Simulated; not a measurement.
The system is In2Te3.

```
Te In
1.0
    -2.23709    6.70678    3.22436
     2.23709   -6.70678    3.22436
     2.23709    6.70678   -3.22436
Te In
3 2
Direct
  0.37098 0.02343 0.34755
  0.97318 0.97318 0.00000
  0.67588 0.02343 0.65245
  0.07875 0.24005 0.83869
  0.40136 0.24005 0.16131
```

The cell is a database's computed one.

* Program: an electronic-structure code
* Task: single point
* Functional: PBE
* Potentials or basis: built-in PAW
* Cutoff: 420 eV (not typed: the program's choice for these potentials)
* k mesh: 7 × 7 × 7
* Occupations: fermi-dirac, width 0.05 eV
* Spin: no spin polarisation

On this cell: pressure 0.0 GPa; largest force 0.060 eV/Å; band gap on the k mesh 0.13 eV, indirect (least direct gap 0.20 eV).

The same run follows on a disturbed copy (atoms moved at random, drawn with an rms of 0.05 Å):

```
Te In
1.0
    -2.23709    6.70678    3.22436
     2.23709   -6.70678    3.22436
     2.23709    6.70678   -3.22436
Te In
3 2
Direct
  0.38520 0.04013 0.35730
  0.97521 0.98460 0.00746
  0.67437 0.02335 0.65552
  0.08301 0.25526 0.85030
  0.39753 0.22712 0.15283
```

**Question.** What does the disturbed cell give?

**Answer.** The energy moves by +2.7 meV/atom; pressure -0.1 GPa; largest force 0.207 eV/Å; band gap on the k mesh 0.15 eV, indirect (least direct gap 0.22 eV).

Forces in eV/Å, atoms in the order of the input:
```
Te   0.044 -0.068 -0.168
Te  -0.001  0.026 -0.182
Te  -0.139  0.008  0.102
In  -0.067 -0.045  0.147
In   0.162  0.080  0.100
```

Stress tensor (GPa, compression positive):
```
-0.28 -0.01 -0.11
-0.01  0.08 -0.24
-0.11 -0.24 -0.07
```

Caveats: odd divisions of the mesh miss points on the zone boundary, where band edges often lie, so the gap on the mesh can be too wide; spin-orbit coupling is left out, which moves the levels of the heavy elements.

A k mesh can miss the band edges.

Run times: of two timed runs behind this (PBE single point; inputs of 5 atoms), the shorter took 38 s of wall time and the longer 93 s, on 2 threads of Arm Neoverse N1. Launch command: `dft run input.yaml --threads 2 --pin off --max-ram 5120MiB --backend cpu --events-out ev --progress --plain --runs-dir out`. The hosts were shared, and the program was a development build.
